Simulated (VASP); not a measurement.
# Cu2O (Cuprite) (Pn-3m) in VASP: relaxation of cell and atoms with optB86b-vdW

Aim: the relaxation of cell and atoms of Cu2O (Cuprite) with optB86b-vdW.

All numbers are computed with VASP 6.6.1; they aren't measurements. Logs are shortened: lines on timing, memory, paths and dates and some standing lists are left out, and cuts for length are marked.

### 1 The crystal as given

Symmetry: Pn-3m, No. 224, cubic system. Conventional cell: a = 4.260 Å, b = 4.260 Å, c = 4.260 Å, α = 90.00°, β = 90.00°, γ = 90.00°. Cu (site symmetry -3m) is surrounded by 2 O at 1.84 Å. O (site symmetry -43m) is surrounded by 4 Cu at 1.84 Å.

### 2 Relaxation of cell and atoms, optB86b-vdW

INCAR reads:

```
PREC = Accurate ; ENCUT = 600
EDIFF = 1E-7 ; ISMEAR = -1
SIGMA = 0.05 ; LREAL = False
LASPH = True ; NELM = 100
ALGO = Normal ; ISIF = 3
LWAVE = False ; LCHARG = False
GGA = MK ; LUSE_VDW = True
AGGAC = 0.0 ; PARAM1 = 0.1234
PARAM2 = 1.0 ; IBRION = 2
NSW = 60 ; EDIFFG = -0.005
```

KPOINTS reads:

```
Automatic mesh
0
Gamma
  6 6 6
```

POSCAR reads:

```
Cu2O
1.0
    4.2600000000      0.0000000000      0.0000000000
    0.0000000000      4.2600000000      0.0000000000
    0.0000000000      0.0000000000      4.2600000000
Cu O
4 2
Direct
    0.7500000000      0.2500000000      0.7500000000
    0.7500000000      0.7500000000      0.2500000000
    0.2500000000      0.7500000000      0.7500000000
    0.2500000000      0.2500000000      0.2500000000
    0.5000000000      0.5000000000      0.5000000000
    0.0000000000      0.0000000000      0.0000000000
```

Potentials or basis: VASP PAW PBE potentials, release 64 (Cu, O).

Launch:

```bash
cat potpaw_PBE.64/Cu/POTCAR potpaw_PBE.64/O/POTCAR > POTCAR
mpirun -np 1 vasp_std > vasp.out
```

OUTCAR:

```text
PREC = Accurate
   ENCUT = 600
   EDIFF = 1E-7
   ISMEAR = -1
   LREAL = False
   LASPH = True
   NELM = 100
   ISIF = 3
   GGA = MK
   IBRION = 2
   NSW = 60
   EDIFFG = -0.005

 ion  position               nearest neighbor table
   1  0.750  0.250  0.750-   5 1.84   6 1.84
   2  0.750  0.750  0.250-   5 1.84   6 1.84
   3  0.250  0.750  0.750-   5 1.84   6 1.84
   4  0.250  0.250  0.250-   5 1.84   6 1.84
   5  0.500  0.500  0.500-   1 1.84   2 1.84   3 1.84   4 1.84
   6  0.000  0.000  0.000-   1 1.84   2 1.84   3 1.84   4 1.84

  LATTYP: Found a simple cubic cell.
 ALAT       =     4.2600000000

  Lattice vectors:

 A1 = (   4.2600000000,   0.0000000000,   0.0000000000)
 A2 = (   0.0000000000,   4.2600000000,   0.0000000000)
 A3 = (   0.0000000000,   0.0000000000,   4.2600000000)

Analysis of symmetry for initial positions (statically):
=====================================================================
 Subroutine PRICEL returns:
 Original cell was already a primitive cell.

 Routine SETGRP: Setting up the symmetry group for a
 simple cubic supercell.

 Subroutine GETGRP returns: Found 48 space group operations
 (whereof 24 operations were pure point group operations)
 out of a pool of 48 trial point group operations.

The static configuration has the point symmetry T_d .
 The point group associated with its full space group is O_h .

Analysis of symmetry for dynamics (positions and initial velocities):
=====================================================================
 Subroutine PRICEL returns:
 Original cell was already a primitive cell.

 Routine SETGRP: Setting up the symmetry group for a
 simple cubic supercell.

 Subroutine GETGRP returns: Found 48 space group operations
 (whereof 24 operations were pure point group operations)
 out of a pool of 48 trial point group operations.

The dynamic configuration has the point symmetry T_d .
 The point group associated with its full space group is O_h .

 Subroutine INISYM returns: Found 48 space group operations
 (whereof 24 operations are pure point group operations),
 and found     1 'primitive' translations

----------------------------------------------------------------------------------------

                                     Primitive cell

  volume of cell :      77.3088

  direct lattice vectors                    reciprocal lattice vectors
     4.260000000  0.000000000  0.000000000     0.234741784  0.000000000  0.000000000
[... 79 lines left out ...]
 SYSTEM =  unknown system
   PREC   = accura    normal or accurate (medium, high low for compatibility)
   ISTART =      0    job   : 0-new  1-cont  2-samecut
   ICHARG =      2    charge: 1-file 2-atom 10-const
   ISPIN  =      1    spin polarized calculation?
   LNONCOLLINEAR =      F non collinear calculations
   LSORBIT =      F    spin-orbit coupling
   LASPH  =      T    aspherical Exc in radial PAW
   ENCUT  =  600.0 eV  44.10 Ry    6.64 a.u.   8.51  8.51  8.51*2*pi/ulx,y,z
   NELM   =    100;   NELMIN=  2; NELMDL= -5     # of ELM steps
   EDIFF  = 0.1E-06   stopping-criterion for ELM
   LREAL  =      F    real-space projection
   EDIFFG = -.5E-02   stopping-criterion for IOM
   NSW    =     60    number of steps for IOM
   IBRION =      2    ionic relax: 0-MD 1-quasi-New 2-CG
   NFREE  =      1    steps in history (QN), initial steepest desc. (CG)
   ISIF   =      3    stress and relaxation
   ISYM   =      2    0-nonsym 1-usesym 2-fastsym
   POTIM  = 0.5000    time-step for ionic-motion
   TEBEG  =    0.0;   TEEND  =   0.0 temperature during run
   PSTRESS=    0.0 pullay stress
   NELECT =      56.0000    total number of electrons
   NUPDOWN=      -1.0000    fix difference up-down
   EMIN   =  10.00;   EMAX   =-10.00  energy-range for DOS
   EFERMI =   0.00;   METHOD = LEGACY
   ISMEAR =    -1;   SIGMA  =   0.05  broadening in eV -4-tet -1-fermi 0-gaus
   EFERMI_NEDOS =   21; number of points for ismear=-14 and -15
   IALGO  =     38    algorithm
   IMIX   =      4    mixing-type and parameters
     AMIX     =   0.40;   BMIX     =  1.00
     AMIX_MAG =   1.60;   BMIX_MAG =  1.00
  volume/ion in A,a.u.               =      12.88        86.95
  Fermi-wavevector in a.u.,A,eV,Ry     =   1.470261  2.778391 29.411289  2.161669
  Thomas-Fermi vector in A             =   2.585540
   LORBIT       =      0    0 simple, 1 ext, 2 COOP (PROOUT), +10 PAW based schemes
   GGA     = MK    functional components
   LHFCALC =     F    Hartree Fock is set to
   AEXX    =    0.0000 exact exchange contribution
   IVDW_NL    =     1    kernel type
   BPARAM     = 6.3000
   IVDW    =     0    specifies the selected vdW correction
   LEPSILON=     F    determine dielectric tensor
   LRPA    =     F    only Hartree local field effects (RPA)
 conjugate gradient relaxation of ions
 non-spin polarized calculation
  energy-cutoff  :      600.00
  volume of cell :       77.31
 maximum number of plane-waves:      2601
 NGX is ok and might be reduce to    36
   NGX = 17   NGY = 17   NGZ = 17

--------------------------------------- Ionic step        1  -------------------------------------------

 number of electron      55.9999977 magnetization

 Free energy of the ion-electron system (eV)
  ---------------------------------------------------
  ext. energy  EPLUGINS =         0.00000000
  ---------------------------------------------------
  free energy    TOTEN  =       -12.95095635 eV

  energy without entropy =      -12.95090211  energy(sigma->0) =      -12.95092923

------------------------ aborting loop because EDIFF is reached ----------------------------------------

  FORCE on cell =-STRESS in cart. coord.  units (eV):
  Direction    XX          YY          ZZ          XY          YZ          ZX
  --------------------------------------------------------------------------------------
  -------------------------------------------------------------------------------------
  Total        0.4667703      0.4667703      0.4667703     -0.0000000      0.0000000     -0.0000000
  in kB        9.6735309      9.6735309      9.6735309     -0.0000000      0.0000000     -0.0000000
  external PRESSURE =       9.6735309 kB  Pullay stress =       0.0000000 kB
[... 71 lines left out ...]
--------------------------------------- Ionic step        3  -------------------------------------------

 number of electron      55.9999970 magnetization

 Free energy of the ion-electron system (eV)
  ---------------------------------------------------
  ext. energy  EPLUGINS =         0.00000000
  ---------------------------------------------------
  free energy    TOTEN  =       -12.95282487 eV

  energy without entropy =      -12.95276095  energy(sigma->0) =      -12.95279291

 E-fermi :   4.8404     XC(G=0): -11.1050

 val. band max:        4.5077883543   @ k =   0.0000   0.0000   0.0000
 cond. band min:       5.0757492382   @ k =   0.0000   0.0000   0.0000
 fundamental gap:      0.5679608839
 Fermi energy:         4.8404498102

 k-point     1 :       0.0000    0.0000    0.0000
  band No.  band energies     occupation
      1     -15.4596      2.00000
      2     -14.7305      2.00000
      3      -2.6275      2.00000
      4      -2.6275      2.00000
      5      -2.6275      2.00000
      6      -0.2823      2.00000
[... 746 lines left out ...]
  energy  without entropy=      -12.9527609503  energy(sigma->0) =      -12.95279291

Total vdW correction in eV:     11.3775892

 reached required accuracy - stopping structural energy minimisation
```

OSZICAR:

```text
N       E                     dE             d eps       ncg     rms          rms(c)
DAV:   1     0.561926947580E+03    0.56193E+03   -0.28124E+04  1320   0.296E+03
[... 31 lines left out ...]
DAV:   3    -0.129531449658E+02    0.40835E-02   -0.22451E-02  1715   0.324E+00    0.136E-01
DAV:   4    -0.129529347408E+02    0.21022E-03   -0.45764E-04  1963   0.322E-01    0.765E-02
DAV:   5    -0.129528456052E+02    0.89136E-04   -0.28483E-04  2282   0.320E-01    0.329E-02
DAV:   6    -0.129528248861E+02    0.20719E-04   -0.10176E-04  2121   0.139E-01    0.588E-03
DAV:   7    -0.129528252916E+02   -0.40543E-06   -0.10313E-05  1663   0.202E-02    0.222E-03
DAV:   8    -0.129528249298E+02    0.36179E-06   -0.46774E-07  1367   0.645E-03    0.435E-04
DAV:   9    -0.129528248716E+02    0.58144E-07   -0.43182E-08   706   0.308E-03
   3 F= -.12952825E+02 E0= -.12952793E+02  d E =-.186852E-02
```

It took 5.9 min on 1 thread of Intel Xeon Platinum 8375C at 2.90GHz (Ice Lake), shared host; peak memory 0.49 GiB.

Results:

```yaml
Free_energy: -12.9528 eV
Relaxed_volume: 12.99 Å³/atom
Relaxed_cell: a = 4.271 Å, b = 4.271 Å, c = 4.271 Å, α = 90.00°, β = 90.00°, γ = 90.00°
Space_group_after_relaxing_to_0.05_Å: Pn-3m (No. 224)
Energy_gained_by_relaxing: 0.3 meV/atom
Ionic_steps: 3
Pressure_after_relaxing: 0.0 GPa
Band_gap_on_the_k_mesh: 0.57 eV, direct
```

Step by step:
```csv
step,energy change (eV),largest force (eV/Å),pressure (GPa),volume (Å³)
1,0.0000,0.0000,0.97,77.31
2,-0.0016,0.0000,-0.36,78.18
3,-0.0019,0.0000,0.01,77.93
```

Final structure:
```xyz
6
Lattice="4.2714 0.0000 0.0000 0.0000 4.2714 0.0000 0.0000 0.0000 4.2714" Properties=species:S:1:pos:R:3 pbc="T T T"
Cu    3.2036    1.0679    3.2036
Cu    3.2036    3.2036    1.0679
Cu    1.0679    3.2036    3.2036
Cu    1.0679    1.0679    1.0679
O     2.1357    2.1357    2.1357
O     0.0000    0.0000    0.0000
```

Caveat: the PAW data sets were made with another functional, which shifts forces and pressure a little. A k mesh can miss the band edges.

### 3 For comparison

An earlier run on the cell as given: functional PBE; potentials or basis VASP PAW PBE potentials, release 64 (Cu, O); cutoff 520 eV; k mesh 6 × 6 × 6; occupations fermi-dirac, width 0.05 eV; no spin polarisation.

* Pressure: 4.0 GPa
* Band gap on the k mesh: 0.54 eV, direct
